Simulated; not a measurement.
# Two inputs for NaBH₄

This input was run with an electronic-structure code:

```yaml
crystal:
  lattice:
    - [4.31911791, 0.0, 0.0]
    - [0.0, 4.31911791, 0.0]
    - [0.0, 0.0, 5.75694293]
  atoms:
    - { symbol: Na, position: [0.5, 0.5, 0.5] }
    - { symbol: Na, position: [0.0, 0.0, 0.0] }
    - { symbol: B, position: [0.5, 0.5, 0.0] }
    - { symbol: B, position: [0.0, 0.0, 0.5] }
    - { symbol: H, position: [0.26951004, 0.51899808, 0.87840287] }
    - { symbol: H, position: [0.76951004, 0.98100192, 0.62159713] }
    - { symbol: H, position: [0.73048996, 0.48100192, 0.87840287] }
    - { symbol: H, position: [0.23048996, 0.01899808, 0.62159713] }
    - { symbol: H, position: [0.51899808, 0.73048996, 0.12159713] }
    - { symbol: H, position: [0.98100192, 0.23048996, 0.37840287] }
    - { symbol: H, position: [0.48100192, 0.26951004, 0.12159713] }
    - { symbol: H, position: [0.01899808, 0.76951004, 0.37840287] }
kpoints:
  mp_grid: { grid: [9, 9, 6] }
scf:
  occupations: { method: fermi_dirac, width: 0.02 }
  algorithm: density_mixing
  initial_density: { chi_scale: 0.3 }
hamiltonian:
  xc: pbe
  pseudopotentials: { kind: paw, frozen_core: stored }
output:
  forces: true
  stress: true
  populations: true
  efg: { quadrupole_moments_barn: { Na: 0.104, B: 0.04059, H: 0.00285783 } }
```

It converged. Of its output the block on the nuclei alone is shown, without the SCF iterations, energies, forces and stress (one atom of each set):

```
--- PAW observables at the nuclei: V_zz in 10²¹ V/m², potentials from the cell's mean, atoms counted from 1 ---
  atom   1  Na V_zz =    -0.477650   η = 0.0000   by run symmetry: allowed   C_q = -1.2011 MHz
            electrostatic potential = -972.721088 V   contact ρ = none
  atom   3  B  V_zz =    +0.015778   η = 0.0000   by run symmetry: allowed   C_q = +0.0155 MHz
            electrostatic potential = -319.403543 V   contact ρ = none
  atom   5  H  V_zz =    +1.792037   η = 0.0339   by run symmetry: allowed   C_q = +0.1238 MHz
            electrostatic potential = -37.309571 V   contact ρ = none
```

Q: Can these gradients be trusted, and how do they compare with a run on standard settings?

A: They agree with the standard run. Against the standard input the change is `scf.algorithm`: not typed → density_mixing; `scf.initial_density.chi_scale`: not typed → 0.3; `kpoints.mp_grid.grid`: [7, 7, 5] → [9, 9, 6]. A site carries the number of its first atom; V_zz in 10²¹ V/m².

```tsv
site	V_zz standard	η standard	V_zz here	η here
Na	-0.48	0.00	-0.48	0.00
H	1.79	0.03	1.79	0.03
```

All printed values agree. Sites with |V_zz| of 0.02 or less aren't listed. SCF iterations: 6 and 7.

On the reference run: The lattice is static: at room temperature BH₄ may turn and average the couplings of its hydrogen.

Timing: of two timed runs behind this (inputs of 12 atoms), the shorter took 6.5 s of wall time and the longer 15 s, on one thread of Intel Xeon Platinum 8375C (Ice Lake). Launch command: `dft run input.yaml --threads 1 --pin off --max-ram 3072MiB --backend cpu --events-out ev --progress --plain --runs-dir out`. The hosts were shared, and the program was a development build.
